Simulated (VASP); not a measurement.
HoBi:

```
CELL_PARAMETERS angstrom
3.88302 0.00000 0.00000
0.00000 3.88302 0.00000
0.00000 0.00000 3.88302
ATOMIC_POSITIONS crystal
Bi 0.50000 0.50000 0.50000
Ho 0.00000 0.00000 0.00000
```

Measurements of this composition are mostly on another form, of space group No. 225.

```yaml
Program: VASP 6.6.1
Task: relaxation of cell and atoms
Functional: LAK
Potentials_or_basis: VASP PAW PBE potentials, release 64 (Bi_d, Ho)
Cutoff: 600 eV
k_mesh: 7 × 7 × 7
Occupations: methfessel-paxton, width 0.1 eV
Spin: collinear spin, ferromagnetic start
Starting_moments: "[0.0, 4.0] μB"
```

At the start: pressure 4.5 GPa; volume 29.27 Å³/atom.

Q: How do energy, volume and symmetry change on relaxing?

A: Over 6 steps the energy falls by 35.5 meV/atom and the volume is 31.96 Å³/atom (+9.2 %); space group Pm-3m (No. 221, to 0.05 Å); moment 3.46 μB per cell.

Step by step:
```
step  energy change (eV)  largest force (eV/Å)  pressure (GPa)  volume (Å³)
   1              0.0000                0.0000            4.55        58.55
   2             -0.0647                0.0000           -1.26        65.87
   3             -0.0709                0.0000            0.28        63.95
   4             -0.0709                0.0000           -0.55        64.29
   5             -0.0709                0.0000           -0.08        64.06
   6             -0.0709                0.0000            0.01        63.91
```

Final structure:
```
CELL_PARAMETERS angstrom
3.99816 0.00000 0.00000
0.00000 3.99816 0.00000
0.00000 0.00000 3.99816
ATOMIC_POSITIONS crystal
Bi 0.50000 0.50000 0.50000
Ho 0.00000 0.00000 0.00000
```

Caveat: the magnetic or orbital state may not be the lowest; the PAW data sets were made with another functional, which shifts forces and pressure a little; without U or exact exchange the f levels are misplaced, which can close gaps and shift moments and volumes.

The LAK cell relaxation behind this (2 atoms in its input) needed 41 min of wall time on one MPI rank of Intel Xeon Platinum 8259CL (Skylake/Cascade Lake). Launch command: `mpirun -np 1 vasp_std > vasp.out`. The host was shared with other jobs.
